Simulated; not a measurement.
Input file of a DFT run on AgO with the program:

```yaml
crystal:
  lattice:
    - [0.0, 2.5225379524, 2.5225379524]
    - [2.5225379524, 0.0, 2.5225379524]
    - [2.5225379524, 2.5225379524, 0.0]
  atoms:
    - { symbol: Ag, position: [0.0, 0.0, 0.0] }
    - { symbol: O, position: [0.75, 0.75, 0.75] }
basis:
  ecutwfc: 420
  ecutrho_ratio: 4
kpoints:
  mp_grid: { grid: [12, 12, 12] }
hamiltonian:
  xc: pbe
scf:
  occupations: { method: gaussian, width: 0.05 }
output:
  forces: true
  stress: true
  eigenvalues: true
```

Launched as:
```sh
dft run input.yaml --threads 2 --pin off --max-ram 2662MiB --backend cpu --events-out ev --progress --plain --runs-dir out
```

The chain of runs began from a cell as deposited in COD, expanded in volume.

Task: Predict the main results.

Result: Pressure 0.0 GPa, gap on the mesh zero (metallic) (PBE, scalar-relativistic).

Task: About how long does the run take on 2 threads of Arm Neoverse V2, on a shared host, and how much memory does it need?

Result: About 1.6 s, with a peak of 0.31 GiB.

The output:

```
Pseudopotentials: kind: paw
Pseudopotential: Ag, paw, valence charge 19, recommended cutoff 420 eV (normal), Ag.paw
Pseudopotential: O, paw, valence charge 6, recommended cutoff 420 eV (normal), O.paw
Crystal: 2 atoms, lattice volume = 32.103 Å³
Basis set: ecut = 420 eV, 609 PW (Γ), exchange–correlation on 48×48×48 points (8 copies of the dense FFT grid, shifted against one another)
Bands: 17, of which v1, the nominal top of the filled ones, is band 13 counted from 1 (12 counted from 0)
Symmetry: 24 space group operations
Space group: F-43m (ITA 216), of the structure as read, at distance tolerance 3.2e-5 Å
k-points: 72 of 1728 (time reversal used)
Initial density: superposition of atomic densities (neutral atoms: chi_scale 0, normalization atom), corrected by the library's trained network
Initial wavefunctions: pseudopotential atomic-orbital guess
Functional: x = pbe(κ = 0.804, μ = 0.21951), c = pbe(β = 0.06672)
```

```
SCF iter   1: F=—  HF=-8155.077091 eV  |F-HF|=—  |Δ(HF+E_count)|=         —  Δρ=1.42e-3  dr2=3.50e-4
SCF iter   2: F=—  HF=-8155.078303 eV  |F-HF|=—  |Δ(HF+E_count)|=   1.21e-3  Δρ=5.13e-4  dr2=6.70e-5
SCF iter   3: F=—  HF=-8155.078403 eV  |F-HF|=—  |Δ(HF+E_count)|=   9.95e-5  Δρ=3.00e-4  dr2=2.99e-5
SCF iter   4: F=—  HF=-8155.078399 eV  |F-HF|=—  |Δ(HF+E_count)|=   3.29e-6  Δρ=1.75e-4  dr2=1.24e-5
SCF iter   5: F=—  HF=-8155.078398 eV  |F-HF|=—  |Δ(HF+E_count)|=   1.49e-6  Δρ=8.59e-5  dr2=2.73e-6
SCF iter   6: F=—  HF=-8155.078398 eV  |F-HF|=—  |Δ(HF+E_count)|=   3.75e-7  Δρ=1.93e-5  dr2=1.41e-7
SCF iter   7: F=-8155.078398 eV  HF=-8155.078398 eV  |F-HF|=1.22e-10  |Δ(HF+E_count)|=   1.99e-8  Δρ=8.02e-7  dr2=2.36e-10
```

```
SCF 1 converged in 7 iterations: F = -8155.078398 eV  dr2 = 2.36e-10
SCF converged after 7 iterations
Free energy (F): -8155.078398 eV
E sigma→0 (E₀):  -8155.076531 eV
Entropy (-TS):   -0.003734 eV (-1.867 meV/atom)
Fermi energy:    8.726131 eV
--- Per-component energies (eV) ---
  E_band       = -366.183135
  E_kinetic    = 696.284001
  E_local      = -3194.153410  (includes V_loc(G=0)·N_el)
  E_nonlocal   = 130.153451
  E_hartree    = 1386.102373
  E_xc         = -255.787282
  E_vxc        = -325.154877  (∫ρ·V_xc dr)
  E_paw        = -4059.151948  (= ΣΔE_a)
  E_vpaw       = -445.518997  (= ΣTr[D̂ρ^β])
  E_aug_tail   = 0.002593  (compensation charges beyond the density's cutoff)
  E_ewald      = -2858.524441
  E_smearing   = -0.003734  (= −TS)
--- Forces (eV/Å), atoms counted from 1 ---
  atom   1  Ag     0.00000000     0.00000000     0.00000000
  atom   2  O      0.00000000     0.00000000     0.00000000
--- Stress (GPa, compression-positive) ---
        0.045953       0.000000       0.000000
        0.000000       0.045953       0.000000
        0.000000       0.000000       0.045953
  P = ⅓ Tr σ = 0.0460 GPa (0.460 kbar)
```

Absolute energies hang on the potentials; compare differences alone.

The cell is a metal with an odd number of electrons, and spin polarisation wasn't tried.
